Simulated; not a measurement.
Independent-particle absorption of MgZnO2 (R-3m, a = 3.042 Å, b = 3.042 Å, c = 14.805 Å, α = 90.00°, β = 90.00°, γ = 120.00°), no local fields or excitons, 0.1 eV broadening. All numbers below come from DFT PBE, scalar-relativistic, plane waves, PAW.

Settings: cutoff 420 eV, Γ-centred mesh 12×12×12 on the computed 4-atom cell, Gaussian smearing of 0.02 eV; no spin polarisation. The spectrum is summed on a 18×18×18 mesh.

```yaml
crystal:
  lattice:
    - [1.52084, 0.87805, 4.93501]
    - [-1.52084, 0.87805, 4.93501]
    - [0.00000, -1.75611, 4.93501]
  atoms:
    - { symbol: Mg, position: [0.00000, 0.00000, 0.00000] }
    - { symbol: Zn, position: [0.50000, 0.50000, 0.50000] }
    - { symbol: O, position: [0.25257, 0.25257, 0.25257] }
    - { symbol: O, position: [0.74743, 0.74743, 0.74743] }
```

photon energy (eV), ε2,xx and a bar:
```
      0.0       0.00
      0.4       0.00
      0.8       0.00
      1.2       0.00
      1.6       0.00
      2.0       0.00
      2.4       0.00
      2.8       0.03
      3.2       0.68 ###
      3.6       1.13 #####
      4.0       1.36 ######
      4.4       1.52 #######
      4.8       1.62 ########
      5.2       1.74 ########
      5.6       2.03 ##########
      6.0       2.69 #############
      6.4       2.76 #############
      6.8       3.14 ###############
      7.2       3.31 ################
      7.6       3.45 ################
      8.0       4.50 #####################
      8.4       4.43 #####################
      8.8       3.77 ##################
      9.2       3.69 #################
      9.6       3.17 ###############
     10.0       2.67 #############
     10.4       2.18 ##########
     10.8       2.59 ############
     11.2       2.40 ###########
     11.6       2.73 #############
     12.0       3.95 ###################
     12.4       6.39 ##############################
     12.8       4.63 ######################
     13.2       4.77 ######################
     13.6       3.91 ##################
     14.0       2.81 #############
```

The strongest peak lies near 12.4 eV. ε∞ (xx, yy, zz) = 4.2, 4.2, 4.3.

Cost: the run behind this (4 atoms in its input) took 2.6 min on one thread (processor not recorded). The program was a development build.
